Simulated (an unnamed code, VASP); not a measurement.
# Two plane-wave programs on NiO2

```
Ni O
1.0
     2.43770   -1.40705    0.00000
     2.43770    1.40705    0.00000
    -1.60732    0.00000    4.52531
Ni O
1 2
Direct
  0.00000 0.00000 0.00000
  0.73800 0.73800 0.23100
  0.26200 0.26200 0.76900
```

Alike in both runs: task single point; functional LDA; k mesh 8 × 8 × 4; occupations gaussian, width 0.05 eV; collinear spin; Hubbard terms Ni d U = 2.0 eV.

```csv
,VASP,unnamed code
version,VASP 6.6.1,unnamed code
potentials or method,"VASP PAW LDA potentials, release 64 (Ni, O)","scalar-relativistic, plane waves, PAW"
plane-wave cutoff (eV),520,420
valence electrons in the cell,22,30
```

VASP gave:

```
gap on the k mesh at the Fermi level (eV)       : 0.88
least direct gap on the mesh (eV)               : 0.97
pressure (GPa)                                  : -25.4
largest component of the traceless stress (GPa) : 2.37
rms of the force components (eV/Å)              : 1.159
net moment per atom (μB)                        : 0.00
```

Question: Estimate the unnamed code's values.

Answer: gap on the k mesh at the Fermi level (eV): 0.93; least direct gap on the mesh (eV): 1.02; pressure (GPa): -23.6; largest component of the traceless stress (GPa): 2.83; rms of the force components (eV/Å): 1.119; net moment per atom (μB): 0.00.

The programs project onto different local orbitals, so the same U acts differently. Atom by atom the forces differ by 0.041 eV/Å (rms over components). The two sets of potentials don't hold the same shells in valence. The unnamed code warned: «seeded_moment_not_kept».

Caveats: forces of over 1 eV/Å show positions far from the minimum, so gaps and moduli don't describe the material at rest. A k mesh can miss the band edges. The state reached can hang on the start; a lower one may exist.

Time and hardware:

- unnamed code: 12 s of wall time on 2 threads of an AMD EPYC 7R13 (Zen 3), started by `dft run input.yaml --threads 2 --pin off --max-ram 3072MiB --backend cpu --events-out ev --progress --plain --runs-dir out`.

Each run was timed once on a shared host, so it is rough. A time includes anything else that the run computed. The unnamed code was a development build.
